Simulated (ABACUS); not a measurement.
Crystal: BaCd2P2.

```
CELL_PARAMETERS angstrom
4.43720 0.00000 0.00000
-2.21860 3.84273 0.00000
0.00000 0.00000 7.61485
ATOMIC_POSITIONS crystal
Ba 0.00000 0.00000 0.00000
Cd 0.33333 0.66667 0.63031
Cd 0.66667 0.33333 0.36969
P 0.33333 0.66667 0.26843
P 0.66667 0.33333 0.73157
```

The cell comes from a database or a generator and needn't be the stable form of this composition.

* Program: ABACUS 3.10.1
* Task: single point
* Functional: PBE
* Potentials or basis: PseudoDojo NC SR 0.4.1 PBE standard
* Cutoff: 1401 eV
* Density cutoff: 5606 eV
* Basis: plane waves
* k mesh: 7 × 7 × 4
* Occupations: fermi-dirac, width 0.05 eV
* Spin: no spin polarisation

On this cell: largest force 0.128 eV/Å; band gap on the k mesh 0.71 eV, direct.

The same run follows on a disturbed copy (atoms moved at random, drawn with an rms of 0.05 Å):

```
Ba Cd P
1.0
     4.43720    0.00000    0.00000
    -2.21860    3.84273    0.00000
     0.00000    0.00000    7.61485
Ba Cd P
1 2 2
Direct
  0.99238 0.00539 0.99817
  0.34626 0.67607 0.63015
  0.65106 0.32026 0.36808
  0.32910 0.65447 0.26845
  0.66274 0.32935 0.72931
```

Task: What changes?

Result: The energy moves by +4.8 meV/atom; largest force 0.306 eV/Å; band gap on the k mesh 0.67 eV, indirect (least direct gap 0.68 eV).

Forces in eV/Å, atoms in the order of the input:
```
Ba   0.105 -0.112  0.026
Cd  -0.185 -0.226 -0.002
Cd   0.200  0.063 -0.044
P   -0.223  0.063 -0.175
P    0.103  0.213  0.194
```

Caveats: this release of the barium file is off; spin-orbit coupling is left out, which moves the levels of the heavy elements; an odd mesh through Γ misses points on the zone boundary, where band edges often lie.

Of two timed runs behind this (PBE single point; inputs of 5 atoms), the shorter took 1.7 min of wall time and the longer 6 min, on 4 MPI ranks of Intel Xeon Platinum 8559C (Emerald Rapids). Launch command: `OMP_NUM_THREADS=1 mpirun -np 4 abacus > log`. The hosts were shared, so the times are rough.
